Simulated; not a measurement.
# VIr: properties at the relaxed cell

One table from this session's results is given with a row withheld; the runs are named, their logs left out.

Program: an electronic-structure code. Level of theory: DFT PBE, scalar-relativistic, plane waves, PAW. These are calculated values, not measurements.

1 further run of the same task is left out (set aside as unsound or not needed).

### The system as given

It takes space group P4/mmm (No. 123, tetragonal). The conventional cell has a = 2.752 Å, b = 2.752 Å, c = 3.667 Å, α = 90.00°, β = 90.00°, γ = 90.00°. V (site symmetry 4/mmm) is surrounded by 8 Ir at 2.67 Å and 4 V at 2.75 Å. Around Ir (site symmetry 4/mmm) lie 8 V at 2.67 Å and 4 Ir at 2.75 Å.

Coordinates:

```
CELL_PARAMETERS angstrom
2.75224 0.00000 0.00000
0.00000 2.75224 0.00000
0.00000 0.00000 3.66740
ATOMIC_POSITIONS crystal
V 0.50000 0.50000 0.50000
Ir 0.00000 0.00000 0.00000
```

It is the result of an earlier relaxation at this level (volume 13.89 Å³/atom; gap on the mesh: none (metal)).

Set-up of the first run:

Input file input.yaml:

```yaml
crystal:
  lattice:
    - [2.7522379773, 0.0, 0.0]
    - [0.0, 2.7522379773, 0.0]
    - [0.0, 0.0, 3.6673983198]
  atoms:
    - { symbol: V, position: [0.5, 0.5, 0.5] }
    - { symbol: Ir, position: [0.0, 0.0, 0.0] }
basis:
  ecutwfc: 420
kpoints:
  mp_grid: { grid: [16, 16, 12] }
  band_path:
    path:
      - [[0.0, 0.0, 0.0], [0.0, 0.5, 0.0], [0.5, 0.5, 0.0], [0.0, 0.0, 0.0], [0.0, 0.0, 0.5], [0.0, 0.5, 0.5], [0.5, 0.5, 0.5], [0.0, 0.0, 0.5]]
      - [[0.0, 0.5, 0.0], [0.0, 0.5, 0.5]]
      - [[0.5, 0.5, 0.0], [0.5, 0.5, 0.5]]
    npoints: 14
hamiltonian:
  xc: pbe
scf:
  occupations: { method: gaussian, width: 0.1 }
  n_extra_bands: 6
output:
  forces: true
  stress: true
  eigenvalues: true
  populations: true
  dos: { projected: true, de: 0.02, nscf_kmesh: { grid: [24, 24, 18] } }
  bader: true
  write_density: true
  write_potential: true
  elf: true
  volumetric_format: npy
checkpoint:
  read: start.run
  write: ck
  compress: false
  write_wavefunctions: false
  write_every: 100000
```

The run is started by

```console
$ dft run input.yaml --threads 1 --pin off --max-ram 2560MiB --backend cpu --events-out ev --progress --plain --runs-dir out
```

Steps of the session up to this table: Static run: bands, density of states and charges; The cell as listed, for comparison; The cell scaled to 0.97 of its volume; Point at V/V0 = 1.03; The cell scaled to 0.94 of its volume; Point at V/V0 = 1.06; Volume × 0.91; Volume × 1.10; Point at V/V0 = 0.88.

One table of the session follows, with a row left open; its other results are not shown here.

It belongs to the step «Equation of state». 

```
volume (Å³/atom)  energy above the lowest point (meV/atom)  pressure (GPa)
          12.223                                     216.5           46.88
          12.640                                         ?               ?
          13.057                                      47.9           19.58
          13.473                                      11.3            8.99
          13.890                                       0.0            0.02
          14.307                                      10.2           -7.55
          14.723                                      38.5          -13.95
          15.279                                      99.6          -20.93
```

Estimate the missing values for volume (Å³/atom) = 12.640.

Worked estimate for «energy above the lowest point (meV/atom)». A straight line through the neighbours (12.223, 216.5) and (13.057, 47.9) gives 216.5 + (47.9 − 216.5) × (12.640 − 12.223) / (13.057 − 12.223) = 132.2; a parabola fitted to 3 rows on both sides gives 116.3.

The run gave: energy above the lowest point (meV/atom): 114.5; pressure (GPa): 32.09. In «energy above the lowest point (meV/atom)» the line misses by +17.7 and the parabola by +1.8.

Caveats from the session: Warnings in the runs' records: seeded moment not kept.

Wall times with 2 atoms in the input, where recorded: PBE fixed-volume relaxation (7 runs), 18 to 29 s each; PBE single point (2 runs), 11 to 60 s each; PBE cell relaxation, 1.8 min. They ran on one thread of Arm Neoverse V1. The times give a sense of scale, and aren't a controlled comparison. The hosts were shared, and the program was a development build.
